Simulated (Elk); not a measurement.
## Band structure of InAgS2

```xyz
4
Lattice="1.9110 1.1033 6.4664 -1.9110 1.1033 6.4664 0.0000 -2.2066 6.4664" Properties=species:S:1:pos:R:3 pbc="T T T"
In    0.0000    0.0000    0.0000
Ag    0.0000    0.0000    9.6996
S     0.0000    0.0000    4.9552
S     0.0000    0.0000   14.4439
```

Atoms are numbered in the order listed.

Structure from Materials Project entry mp-20162 (possibly hypothetical), not relaxed further.

Spin–orbit coupling is left out, though it moves levels of the heavy atoms by tenths of an eV or more.

The calculation used DFT, PBE, all-electron APW+lo, Dirac cores, scalar-relativistic bands (Elk 11.2.3 with local patches).

Sampling and basis: a Γ-centred 10×10×10 k mesh, Fermi–Dirac smearing of 0.0272 eV, R·Kmax = 8 on the mean sphere radius, lmax = 10, no spin polarisation; Elk's stock basis has no local orbital for empty d or f shells, so empty levels can lie too high; no run of a second program bears this one out, and levels, gaps and moments can depend on Elk's basis and start.

Points in fractions of the reciprocal vectors of this cell: Γ (0, 0, 0), T (0.5, 0.5, 0.5), H2 (0.814, 0.186, 0.5), H0 (0.5, -0.186, 0.186), L (0.5, 0, 0), S0 (0.343, -0.343, 0), S2 (0.657, 0, 0.343), F (0.5, 0, 0.5). The path joins them by straight lines in the order Γ–T–H2–H0–L–Γ–S0–S2–F; legs that retrace an earlier one aren't tabulated. Energies are in eV from the top of the valence band.

Question: Metal or insulator at this level of theory?

Answer: An insulator or semiconductor: gap 0.13 eV (so small a gap may close at points that the mesh and path miss).

Question: Tabulate bands 22 to 28, counted from the lowest band of the run, along the path.

Answer: 
```json
{"k (1/Å)": "0.00", "point": "Γ", "band 22": "-1.25", "band 23": "-1.25", "band 24": "-0.21", "band 25": "-0.21", "band 26": "0.38", "band 27": "3.03", "band 28": "5.23"}
{"k (1/Å)": "0.12", "point": "", "band 22": "-1.22", "band 23": "-1.22", "band 24": "-0.24", "band 25": "-0.24", "band 26": "0.72", "band 27": "3.06", "band 28": "5.32"}
{"k (1/Å)": "0.24", "point": "", "band 22": "-1.14", "band 23": "-1.14", "band 24": "-0.34", "band 25": "-0.34", "band 26": "1.38", "band 27": "3.12", "band 28": "5.57"}
{"k (1/Å)": "0.36", "point": "", "band 22": "-1.04", "band 23": "-1.04", "band 24": "-0.46", "band 25": "-0.46", "band 26": "1.98", "band 27": "3.13", "band 28": "5.87"}
{"k (1/Å)": "0.49", "point": "T", "band 22": "-0.99", "band 23": "-0.99", "band 24": "-0.52", "band 25": "-0.52", "band 26": "2.26", "band 27": "3.08", "band 28": "5.86"}
{"k (1/Å)": "0.63", "point": "", "band 22": "-1.28", "band 23": "-1.25", "band 24": "-0.63", "band 25": "-0.44", "band 26": "2.57", "band 27": "3.37", "band 28": "5.57"}
{"k (1/Å)": "0.78", "point": "", "band 22": "-1.88", "band 23": "-1.61", "band 24": "-0.76", "band 25": "-0.50", "band 26": "2.91", "band 27": "3.87", "band 28": "5.13"}
{"k (1/Å)": "0.93", "point": "", "band 22": "-2.28", "band 23": "-1.68", "band 24": "-0.95", "band 25": "-0.72", "band 26": "2.63", "band 27": "3.67", "band 28": "5.35"}
{"k (1/Å)": "1.08", "point": "", "band 22": "-2.01", "band 23": "-1.62", "band 24": "-1.26", "band 25": "-1.04", "band 26": "2.16", "band 27": "3.07", "band 28": "5.72"}
{"k (1/Å)": "1.22", "point": "", "band 22": "-1.84", "band 23": "-1.68", "band 24": "-1.46", "band 25": "-1.22", "band 26": "1.87", "band 27": "2.67", "band 28": "5.82"}
{"k (1/Å)": "1.37", "point": "", "band 22": "-2.28", "band 23": "-1.99", "band 24": "-1.24", "band 25": "-1.13", "band 26": "1.87", "band 27": "2.66", "band 28": "5.77"}
{"k (1/Å)": "1.52", "point": "H2", "band 22": "-2.55", "band 23": "-2.20", "band 24": "-1.20", "band 25": "-1.06", "band 26": "2.18", "band 27": "3.06", "band 28": "5.61"}
{"k (1/Å)": "1.63", "point": "", "band 22": "-2.53", "band 23": "-2.17", "band 24": "-1.25", "band 25": "-1.04", "band 26": "2.16", "band 27": "3.38", "band 28": "5.21"}
{"k (1/Å)": "1.75", "point": "", "band 22": "-2.53", "band 23": "-2.17", "band 24": "-1.25", "band 25": "-1.04", "band 26": "2.16", "band 27": "3.38", "band 28": "5.21"}
{"k (1/Å)": "1.86", "point": "H0", "band 22": "-2.55", "band 23": "-2.20", "band 24": "-1.20", "band 25": "-1.06", "band 26": "2.18", "band 27": "3.06", "band 28": "5.61"}
{"k (1/Å)": "2.01", "point": "", "band 22": "-2.55", "band 23": "-2.27", "band 24": "-1.35", "band 25": "-1.06", "band 26": "2.58", "band 27": "3.70", "band 28": "5.30"}
{"k (1/Å)": "2.17", "point": "", "band 22": "-2.43", "band 23": "-2.25", "band 24": "-1.57", "band 25": "-1.11", "band 26": "2.48", "band 27": "3.90", "band 28": "5.31"}
{"k (1/Å)": "2.32", "point": "", "band 22": "-2.33", "band 23": "-1.88", "band 24": "-1.59", "band 25": "-1.19", "band 26": "1.76", "band 27": "3.27", "band 28": "5.51"}
{"k (1/Å)": "2.47", "point": "L", "band 22": "-2.33", "band 23": "-1.46", "band 24": "-1.39", "band 25": "-1.38", "band 26": "1.31", "band 27": "2.90", "band 28": "5.60"}
{"k (1/Å)": "2.61", "point": "", "band 22": "-2.31", "band 23": "-1.44", "band 24": "-1.34", "band 25": "-1.17", "band 26": "1.46", "band 27": "3.03", "band 28": "5.49"}
{"k (1/Å)": "2.75", "point": "", "band 22": "-2.36", "band 23": "-1.40", "band 24": "-1.18", "band 25": "-0.94", "band 26": "1.85", "band 27": "3.35", "band 28": "5.37"}
{"k (1/Å)": "2.88", "point": "", "band 22": "-2.39", "band 23": "-1.35", "band 24": "-0.96", "band 25": "-0.86", "band 26": "2.30", "band 27": "3.45", "band 28": "5.54"}
{"k (1/Å)": "3.02", "point": "", "band 22": "-2.22", "band 23": "-1.30", "band 24": "-0.88", "band 25": "-0.71", "band 26": "2.49", "band 27": "3.18", "band 28": "5.14"}
{"k (1/Å)": "3.16", "point": "", "band 22": "-1.63", "band 23": "-1.27", "band 24": "-0.88", "band 25": "-0.47", "band 26": "1.75", "band 27": "3.57", "band 28": "4.41"}
{"k (1/Å)": "3.30", "point": "", "band 22": "-1.35", "band 23": "-1.25", "band 24": "-0.51", "band 25": "-0.28", "band 26": "0.87", "band 27": "3.34", "band 28": "4.65"}
{"k (1/Å)": "3.43", "point": "Γ", "band 22": "-1.25", "band 23": "-1.25", "band 24": "-0.21", "band 25": "-0.21", "band 26": "0.38", "band 27": "3.03", "band 28": "5.23"}
{"k (1/Å)": "3.60", "point": "", "band 22": "-1.39", "band 23": "-1.17", "band 24": "-0.56", "band 25": "-0.35", "band 26": "1.00", "band 27": "3.45", "band 28": "4.47"}
{"k (1/Å)": "3.76", "point": "", "band 22": "-1.86", "band 23": "-1.24", "band 24": "-0.78", "band 25": "-0.66", "band 26": "2.00", "band 27": "3.69", "band 28": "4.21"}
{"k (1/Å)": "3.92", "point": "", "band 22": "-2.61", "band 23": "-1.50", "band 24": "-1.42", "band 25": "-0.28", "band 26": "2.78", "band 27": "3.45", "band 28": "4.92"}
{"k (1/Å)": "4.08", "point": "", "band 22": "-2.67", "band 23": "-2.03", "band 24": "-1.80", "band 25": "-0.01", "band 26": "2.80", "band 27": "4.11", "band 28": "5.53"}
{"k (1/Å)": "4.24", "point": "", "band 22": "-2.67", "band 23": "-2.27", "band 24": "-2.08", "band 25": "-0.06", "band 26": "2.73", "band 27": "4.41", "band 28": "5.07"}
{"k (1/Å)": "4.40", "point": "", "band 22": "-2.55", "band 23": "-2.26", "band 24": "-1.95", "band 25": "-0.45", "band 26": "2.60", "band 27": "3.70", "band 28": "5.68"}
{"k (1/Å)": "4.56", "point": "S0", "band 22": "-2.52", "band 23": "-2.16", "band 24": "-1.27", "band 25": "-1.03", "band 26": "2.15", "band 27": "3.48", "band 28": "5.10"}
{"k (1/Å)": "4.67", "point": "", "band 22": "-2.55", "band 23": "-2.22", "band 24": "-1.25", "band 25": "-1.04", "band 26": "2.28", "band 27": "3.31", "band 28": "5.40"}
{"k (1/Å)": "4.78", "point": "", "band 22": "-2.55", "band 23": "-2.22", "band 24": "-1.25", "band 25": "-1.04", "band 26": "2.28", "band 27": "3.31", "band 28": "5.40"}
{"k (1/Å)": "4.89", "point": "S2", "band 22": "-2.52", "band 23": "-2.16", "band 24": "-1.27", "band 25": "-1.03", "band 26": "2.15", "band 27": "3.48", "band 28": "5.10"}
{"k (1/Å)": "5.02", "point": "", "band 22": "-2.49", "band 23": "-1.85", "band 24": "-1.42", "band 25": "-0.72", "band 26": "1.55", "band 27": "3.70", "band 28": "4.53"}
{"k (1/Å)": "5.15", "point": "", "band 22": "-2.48", "band 23": "-2.12", "band 24": "-1.00", "band 25": "-0.29", "band 26": "0.86", "band 27": "3.93", "band 28": "4.19"}
{"k (1/Å)": "5.28", "point": "", "band 22": "-2.51", "band 23": "-2.50", "band 24": "-0.40", "band 25": "-0.08", "band 26": "0.28", "band 27": "3.36", "band 28": "4.87"}
{"k (1/Å)": "5.41", "point": "F", "band 22": "-2.68", "band 23": "-2.67", "band 24": "-0.17", "band 25": "-0.12", "band 26": "0.17", "band 27": "3.08", "band 28": "5.24"}
```

Question: What is the character of the state at the top of the valence band on the path?

Answer: S p 51 %, Ag d 26 % inside the spheres, with 20 % between them (or in higher l).

Question: What is the character of the state at the bottom of the conduction band on the path?

Answer: S p 36 %, Ag d 24 %, In s 7 % inside the spheres, with 23 % between them (or in higher l).

Kohn–Sham gaps of semilocal functionals usually fall short of measured ones.

Run time: the Elk run behind this (4 atoms in its input) took 4.2 min of wall time on one thread (processor not recorded).
